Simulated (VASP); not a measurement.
Write the native input for VASP 6.6.1 that does the following.

```
Task                   : electric field gradients
Functional             : PBE
Potentials or basis    : VASP PAW PBE potentials, release 64 (Li_sv, O)
Cutoff                 : 520 eV
k mesh                 : 9 × 9 × 9
Occupations            : fermi-dirac, width 0.02 eV
Spin                   : no spin polarisation
Dipole correction      : no
Further INCAR settings : ALGO = Normal; EDIFF = 1e-08; NBANDS = 14
```

The structure of LiO2 lies in POSCAR:

```
LiO2
1.0
    0.0000000000      2.3445000000      2.3445000000
    2.3445000000      0.0000000000      2.3445000000
    2.3445000000      2.3445000000      0.0000000000
Li O
1 2
Direct
    0.0000000000      0.0000000000      0.0000000000
    0.2500000000      0.2500000000      0.2500000000
    0.7500000000      0.7500000000      0.7500000000
```

The input as run:

INCAR

```
SYSTEM = LiO2
PREC = Accurate
ENCUT = 520
EDIFF = 1E-8
ISMEAR = -1
SIGMA = 0.02
LREAL = .False.
LASPH = .True.
NELM = 60
ALGO = Normal
ISIF = 2
LWAVE = .False.
LCHARG = .False.
GGA = PE
LEFG = .True.
NBANDS = 14
```

KPOINTS

```
Automatic mesh
0
Gamma
  9 9 9
  0 0 0
```

Potentials or basis: VASP PAW PBE potentials, release 64 (Li_sv, O).

Launch:

```bash
$ cat potpaw_PBE.64/Li_sv/POTCAR potpaw_PBE.64/O/POTCAR > POTCAR
$ mpirun -np 1 vasp_std > vasp.out
```

Results of the run:

The band gap on the k mesh is none (metal or under the smearing width).

Caveat: an odd number of electrons without spin polarisation forces a metal; a magnetic or distorted state may lie lower.

Wall time 6.8 s on 1 thread of Intel(R) Xeon(R) 6975P-C (Granite Rapids), with other jobs on the host, peak memory 0.15 GiB.
